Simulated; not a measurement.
SrIr₂: pressure against volume

SrIr₂, Fd-3m, a = 7.639 Å. The structure is a COD entry; whether it is the stable form wasn't checked. The program: PBEsol, PAW, 420 eV, Γ-centred 8×8×8 mesh on 6 atoms, Gaussian smearing 0.10 eV; no spin polarisation. Symmetry fixes shape and atoms, so the cell is only scaled; pressure is positive in compression.

```
V (Å³/atom) P (GPa)
     17.462    11.97
     18.020     5.47
     18.577     0.00
     19.134    -4.60
     19.692        ?
```

Q: Take V0 = 18.577 Å³/atom, fit the third-order Birch–Murnaghan form to the other rows, and predict the missing pressure.

A: With the Eulerian strain f = ½[(V0/V)^(2/3) − 1] and y = P/[3f(1 + 2f)^(5/2)], the form is the line y = B0 + 1.5 B0 (B0′ − 4) f. Rows (f, y): 0.02106, 170.9; 0.01025, 169.1; -0.00975, 165.2. Means f = 0.007187, y = 168.40; Σ(Δf)² = 0.0004887, ΣΔfΔy = 0.09103; the slope is their ratio. y = 167.1 + 186.3 f GPa, so B0 = 167.1 GPa and B0′ = 4 + 2 × (186.3)/(3 × 167.1) = 4.74. At V = 19.692, f = -0.01906, y = 163.55 and P = -8.49 GPa. The run gave -8.46 GPa, so the fit is 0.03 GPa too low, a small miss on the scale of the series. The form still works here, 33 % of the fitted range beyond its end.

Spin–orbit coupling is left out, which can shift energies with elements as heavy as these.

Wall times with 6 atoms in the input, where recorded: PBEsol single point (7 runs), 7.6 to 8.8 s each; PBEsol cell relaxation, 38 s. They ran on one thread of Arm Neoverse V2. The times give a sense of scale, and aren't a controlled comparison. The hosts were shared with other jobs. The program was a development build.
